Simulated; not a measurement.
A trial structure of ZnSnO₃ was built thus: random cell by space group and Wyckoff sites (P6/mmm, No. 191). Lengths were set from tabulated atomic sizes, so they are only a guess.

```cif
data_structure
_symmetry_space_group_name_H-M 'P6/mmm'
_symmetry_Int_Tables_number 191
_cell_length_a 4.3162
_cell_length_b 4.3162
_cell_length_c 5.2784
_cell_angle_alpha 90.000
_cell_angle_beta 90.000
_cell_angle_gamma 120.000
_cell_volume 85.16
loop_
_atom_site_label
_atom_site_type_symbol
_atom_site_symmetry_multiplicity
_atom_site_Wyckoff_symbol
_atom_site_fract_x
_atom_site_fract_y
_atom_site_fract_z
_atom_site_occupancy
Zn1 Zn 1 a 0.00000 0.00000 0.00000 1
Sn1 Sn 1 b 0.00000 0.00000 0.50000 1
O1 O 3 g 0.50000 0.00000 0.50000 1
```

Method: DFT PBE, scalar-relativistic, plane waves, PAW. Cutoff 420 eV, Gaussian smearing, Γ-centred meshes. Cell and atoms relax first on a coarse mesh and then on a converged one. In between, the cell is made exact in the group found at 0.06 Å. The steps can't lower the symmetry of their start. No spin polarisation.

A guess keeps its type if space group and coordination stay and the shape of the cell changes little (axis ratios within about 15 %, angles within 6°); the volume may change.

Question: Will the relaxed cell still be of the starting type?

Answer: It keeps its type. The symmetry stays P6/mmm (No. 191). The volume per atom grows by 13.0 %, from 17.0 to 19.2 Å³. The shortest distance goes from 2.16 Å (Sn–O and O–O) to 2.21 Å (Sn–O and O–O). The ratio c/a of the conventional cell changes by a factor of 1.05. Counting neighbours within 15 % of an atom's shortest distance, the start has O 6, Sn 6, Zn 2 and the end O 6, Sn 6, Zn 2.

The last run used a 12×12×6 mesh (in the run's order of axes) for its 5-atom cell and Gaussian smearing of 0.01 eV. A structure relaxed within its symmetry needn't be a true minimum. Another cell of ZnSnO3 relaxed alike, in R3c (a Materials Project cell), lies 1.82 eV/atom lower, so this cell isn't the stable form at this level.

Wall-clock times, where recorded: PBE single point (5 atoms), 2.5 s; PBE cell relaxation (3 runs, 5 to 10 atoms), 18 s to 2.7 min each. They ran on one thread of Arm Neoverse V2. Launch command: `dft run input.yaml --threads 1 --pin off --max-ram 2560MiB --backend cpu --events-out ev --progress --plain --runs-dir out`. This isn't a like-for-like benchmark. The hosts were shared, so the times are rough. The program was a development build.
